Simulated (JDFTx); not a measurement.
The system is TiS.

```xyz
2
Lattice="3.2672 0.0000 0.0000 -1.6336 2.8295 0.0000 0.0000 0.0000 3.2171" Properties=species:S:1:pos:R:3 pbc="T T T"
Ti    1.6336    0.9432    0.0000
S     0.0000    0.0000    1.6085
```

The cell comes from a database or a generator and needn't be the stable form of this composition.

```yaml
Program: JDFTx 1.7.0 (patched build)
Task: single point
Functional: PBE
Potentials_or_basis: PseudoDojo-SR-PBE-0.5-standard
Cutoff: 1143 eV
Density_cutoff: 4572 eV
k_mesh: 9 × 9 × 8
Occupations: fermi-dirac, width 0.05 eV
Spin: no spin polarisation
```

On this cell: pressure 0.2 GPa; largest force under 0.003 eV/Å; band gap on the k mesh none (metal or under the smearing width).

The same run follows on a disturbed copy (atoms moved at random, drawn with an rms of 0.05 Å):

```
CELL_PARAMETERS angstrom
3.26717 0.00000 0.00000
-1.63359 2.82945 0.00000
0.00000 0.00000 3.21706
ATOMIC_POSITIONS crystal
Ti 0.66469 0.32228 0.99974
S 0.99691 0.99249 0.49199
```

Q: What does the disturbed cell give?

A: The energy (extrapolated to zero smearing) moves by +1.6 meV/atom; pressure 0.2 GPa; largest force 0.222 eV/Å; band gap on the k mesh none (metal or under the smearing width).

Forces on the atoms (eV/Å):
```
Ti  -0.093  0.097 -0.177
S    0.092 -0.097  0.177
```

Stress tensor (GPa, compression positive):
```
 0.53 -0.22  0.05
-0.22  0.05 -0.05
 0.05 -0.05  0.13
```

Caveats: forces may be off by hundredths of an eV/Å; the empty levels aren't tightly converged (some runs).

Of two timed runs behind this (PBE single point; inputs of 2 atoms), the shorter took 1.8 min of wall time and the longer 9.6 min, on one thread of Arm Neoverse V1. Launch command: `jdftx -c 1 -i TiS.in -o TiS.out`. The hosts were shared with other jobs.
